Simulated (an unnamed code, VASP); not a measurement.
## One calculation of MgSn, two programs

```
Mg Sn
1.0
     0.00000    2.90590    2.90590
     2.90590    0.00000    2.90590
     2.90590    2.90590    0.00000
Mg Sn
1 1
Cartesian
  0.0000 0.0000 0.0000
  2.9059 2.9059 2.9059
```

Alike in both runs: task single point; functional PBEsol; k mesh 12 × 12 × 12; occupations gaussian, width 0.1 eV; no spin polarisation.

|  | VASP | unnamed code |
| --- | --- | --- |
| version | VASP 6.6.1 | unnamed code |
| potentials or method | VASP PAW PBE potentials, release 64 (Mg, Sn_d) | scalar-relativistic, plane waves, PAW |
| plane-wave cutoff (eV) | 520 | 420 |
| valence electrons in the cell | 16 | 24 |

```csv
,VASP,unnamed code,unnamed code less VASP
gap on the k mesh at the Fermi level (eV),none,none,-
pressure (GPa),2.4,2.4,+0.05
```

A gap of «none» marks a metal or a gap that the smearing closes. The two sets of potentials don't hold the same shells in valence.

Caveats: the PAW data sets were made with another functional, which shifts forces and pressure a little (VASP).

Time and hardware:

- unnamed code: 7.1 s of wall time on 1 thread (processor not recorded), started by `dft run input.yaml --threads 1 --pin off --max-ram 1331MiB --backend cpu --events-out ev --progress --plain --runs-dir out`.

Each time is that of a single run on a host shared with other jobs, which can slow it. A time includes anything else that the run computed. The unnamed code was a development build.
